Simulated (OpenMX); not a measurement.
The system is GaAs.

```
As Ga
1.0
     3.90785    0.00000    0.00000
    -2.77950    2.74695    0.00000
    -0.36327   -1.45600    3.60824
As Ga
1 1
Direct
  0.95242 0.95242 0.00000
  0.60206 0.10206 0.50000
```

Measurements of this composition are mostly on another form, of space group No. 216.

Base run:

```yaml
Program: OpenMX 3.8.5
Functional: PBE
Dispersion: D4
Potentials_or_basis: OpenMX 2013 PBE set, As7.0-s3p2d2, Ga7.0-s3p2d2, grid cutoff 500 Ry
k_mesh: 7 × 7 × 7
Occupations: fermi-dirac, width 0.05 eV
Spin: no spin polarisation
```

Its results: band gap on the k mesh none (metal or under the smearing width); pressure -1.6 GPa.

Problem. After a change of settings the same cell gave: band gap on the k mesh none (metal or under the smearing width); pressure 2.1 GPa. Which change was it?
A. dispersion from D4 to D3
B. dispersion from D4 to none
C. dispersion from D4 to D3(BJ)

Solution. B.

Dispersion adds attraction, which lowers the pressure at fixed volume and, as a term added to the energy, leaves the levels alone.

Caveats: the real-space grid is too coarse here: the forces don't sum to zero and aren't listed, and the energy moves when atoms move against the grid; the basis of atomic orbitals isn't converged, which shifts pressures, moduli and gaps; pairwise dispersion overbinds metals, which lowers pressure and volume (some runs).

Wall time of the runs with 2 atoms in the input: PBE+D4 single point, 4.7 min; PBE+D3(BJ) single point, 4.8 min; PBE single point, 5.3 min; PBE+D3 single point, 5.4 min. They ran on one thread of Intel Xeon at 2.5 GHz (Skylake/Cascade Lake). This isn't a like-for-like benchmark. The hosts were shared, so the times are rough.
